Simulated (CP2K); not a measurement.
Runs of CP2K 2026.2 on SrNbO3. Symmetry: Pm-3m, No. 221, cubic system. The conventional cell has a = 4.070 Å, b = 4.070 Å, c = 4.070 Å, α = 90.00°, β = 90.00°, γ = 90.00°. Nb (site symmetry m-3m) is surrounded by 6 O at 2.03 Å. Sr (site symmetry m-3m) is surrounded by 12 O at 2.88 Å. Around O (site symmetry 4/mmm) lie 2 Nb at 2.03 Å. The cell comes from a database or a generator and needn't be the stable form of this composition.

```csv
task,level,potentials or basis,smearing,EPS_DEFAULT,NGRIDS,points a segment of the path (NPOINTS),bands added on the path,MPI ranks,gap on the mesh (eV),pressure (GPa),V0 of scaled cells (Å³/atom),B0 (GPa)
band structure,r2SCAN,"POTENTIAL_UZH Nb GTH-SCAN-q13, Sr GTH-SCAN-q10, O GTH-SCAN-q6; TZVP-MOLOPT-SCAN-GTH basis",fermi-dirac 0.01 eV,1.0E-9,5,8,4,4,none,(a),-,-
equation of state,LDA,"GTH_POTENTIALS Nb GTH-PADE-q13, Sr GTH-PADE-q10, O GTH-PADE-q6; TZVP-MOLOPT-PBE-GTH basis",fermi-dirac 0.05 eV,1.0E-9,4,-,-,-,-,-,12.81,204
equation of state,LDA,"GTH_POTENTIALS Nb GTH-PADE-q13, Sr GTH-PADE-q10, O GTH-PADE-q6; TZVP-MOLOPT-PBE-GTH basis",fermi-dirac 0.05 eV,1.0E-10,4,-,-,-,-,-,12.81,203
band structure,LDA,"GTH_POTENTIALS Nb GTH-PADE-q13, Sr GTH-PADE-q10, O GTH-PADE-q6; TZVP-MOLOPT-PBE-GTH basis",fermi-dirac 0.05 eV,1.0E-9,4,10,6,4,none,-9.2,-,-
```

Alike in all rows: no spin polarisation; cell as given; k mesh 7 × 7 × 7.

Question: Fill in the values left out.

Answer: (a) -2.9.

Caveats: the basis of atomic orbitals isn't converged, which shifts pressures, moduli and gaps; an odd number of electrons without spin polarisation forces a metal (some runs); a magnetic or distorted state may lie lower (some runs).

A k mesh can miss the band edges, and the runs leave out spin-orbit coupling on Nb, Sr.

A gap of «none» marks a metal or a gap under the smearing width.

Not every run made on this cell is shown here.

Wall-clock times with 5 atoms in the input: LDA band structure, 26 s on 4 MPI ranks; r2SCAN band structure, 55 s on 4 MPI ranks; LDA equation of state (2 runs), 3.7 to 4.1 min each on 2 to 4 threads. They ran on Arm Neoverse V1 or Arm Neoverse V2. Each time covers all that its run computed. The hosts were shared, so the times are rough.
